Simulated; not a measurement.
Input and command of a plane-wave DFT calculation:

```yaml
crystal:
  lattice:
    - [4.7668841783, 0.0, 0.0]
    - [0.0, -4.7668841783, 0.0]
    - [0.0, 0.0, -4.7668841783]
  atoms:
    - { symbol: Si, position: [0.25, 0.25, 0.25] }
    - { symbol: Si, position: [0.75, 0.75, 0.25] }
    - { symbol: Si, position: [0.75, 0.25, 0.75] }
    - { symbol: Si, position: [0.25, 0.75, 0.75] }
    - { symbol: C, position: [0.0, 1.0, 1.0] }
    - { symbol: Sn, position: [0.5, 0.5, 1.0] }
    - { symbol: C, position: [0.5, 1.0, 0.5] }
    - { symbol: C, position: [0.0, 0.5, 0.5] }
basis:
  ecutwfc: 420
kpoints:
  mp_grid: { grid: [8, 8, 8] }
hamiltonian:
  xc: pbesol
scf:
  occupations: { method: gaussian, width: 0.01 }
output:
  forces: true
  stress: true
  eigenvalues: true
relax:
  adjacent_minimum: "off"
  f_tol: 0.015
  max_steps: 60
  cell: { stress_tol: 0.15 }
```

```bash
dft run input.yaml --threads 1 --pin off --max-ram 2560MiB --backend cpu --events-out ev --progress --plain --runs-dir out
```

Processor: Arm Neoverse N1, 1 thread, on a host shared with other jobs.

Q: How long does it run, and how much memory does it take?

A: About 2.5 min on 1 thread of Arm Neoverse N1, with other jobs on the host, peak memory 0.45 GiB. It solves 29 bands at 35 k points (the mesh reduced by the symmetry that the task leaves, which can be less than the crystal's) with about 2103 plane waves (on the last cell), in 37 SCF iterations over 7 ionic steps.
